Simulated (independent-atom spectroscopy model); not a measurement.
## Sr₂CaWO₆: microprobe k-ratios

Material: Sr₂CaWO₆, density 5.714 g/cm³ (from a DFT-relaxed cell). k-ratios are calculated against notional pure-element standards by Monte Carlo with 8000 tracks; absorption is included, secondary fluorescence is not, and H to Be give no line. Absorption of lines under 1 keV comes from tables that are poor there, so their k-ratios are uncertain by tens of per cent; lines near an edge of the matrix are ill-defined too.

Beam 25 keV at normal incidence, take-off angle 40°.

| line | mass share (%) | k-ratio | k / mass fraction | escaping fraction | mean depth (nm) |
| --- | --- | --- | --- | --- | --- |
| Sr Lα | 35.4 | 0.320 | 0.90 | 0.57 | 730 |
| Ca Kα | 8.1 | 0.0647 | 0.80 | 0.65 | 690 |
| W Lα | 37.1 | 0.321 | 0.86 | 0.95 | 560 |
| O Kα | 19.4 | 0.0383 | 0.20 | 0.06 | 780 |

Run: 0.89 s of CPU time on 1 thread of Intel(R) Xeon(R) Processor @ 2.60GHz (shared host), peak memory 0.87 GiB. The time includes the standards where they had not yet been cached.
